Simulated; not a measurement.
**LaB2C2: what a change of hamiltonian.xc, basis.ecutrho_ratio does**

Level of theory: PBE, no spin polarisation, scalar-relativistic; plane waves to 420 eV (PAW set soft_2), k-mesh 2×2×2. These are the settings of the reference run.

Cell:

```
cell
1.0
     6.9434    0.0000    0.0000
     0.0000    6.9434    0.0000
     0.0000    0.0000    6.9434
B C La
10 10 5
Direct
  0.0912 0.9330 0.3851
  0.5463 0.4418 0.1322
  0.1766 0.3531 0.8372
  0.3084 0.1376 0.7605
  0.5472 0.6864 0.5634
  0.3755 0.3423 0.0054
  0.2489 0.9825 0.5770
  0.8639 0.8304 0.3654
  0.9024 0.6257 0.6642
  0.6707 0.3500 0.3223
  0.4109 0.3452 0.7728
  0.2298 0.1604 0.9816
  0.0281 0.4836 0.7379
  0.2332 0.7773 0.3043
  0.7661 0.7499 0.5510
  0.7714 0.7687 0.1649
  0.3522 0.7988 0.4898
  0.6488 0.6373 0.1165
  0.5170 0.4784 0.6630
  0.6242 0.4354 0.5048
  0.8645 0.1478 0.5903
  0.8808 0.1429 0.0751
  0.4719 0.0247 0.2163
  0.2459 0.4474 0.4115
  0.2759 0.7361 0.9067
```

The reference run of this cell is solved again as a single point with these keys changed:

| key | reference run | changed run |
| --- | --- | --- |
| hamiltonian.xc | pbe | revpbe |
| basis.ecutrho_ratio | not typed | 8 |

**Question.** Does this change matter?

**Answer.** 

| quantity | reference run | changed run |
| --- | --- | --- |
| pressure (GPa) | 1.9 | 3.9 |
| largest force (eV/Å) | 1.16 | 1.21 |
| gap on the mesh (eV) | 0.00 | 0.00 |

The Hamiltonian isn't the same, so energies aren't compared. It took 11 iterations.

Caveats: a single point, atoms not relaxed again.

Run times: 4 timed runs behind this (inputs of 10 to 25 atoms) took 3.2 to 58 s of wall time each, on 8 threads of Arm Neoverse V1. For example: PBE cell relaxation (2 runs, 10 to 25 atoms), 9.8 to 25 s each; PBE single point (25 atoms), 58 s. Launch command: `dft run input.yaml --threads 8 --pin off --max-ram 14336MiB --backend cpu --events-out ev --progress --plain --runs-dir out`. This isn't a like-for-like benchmark. The hosts were shared with other jobs. The program was a development build.
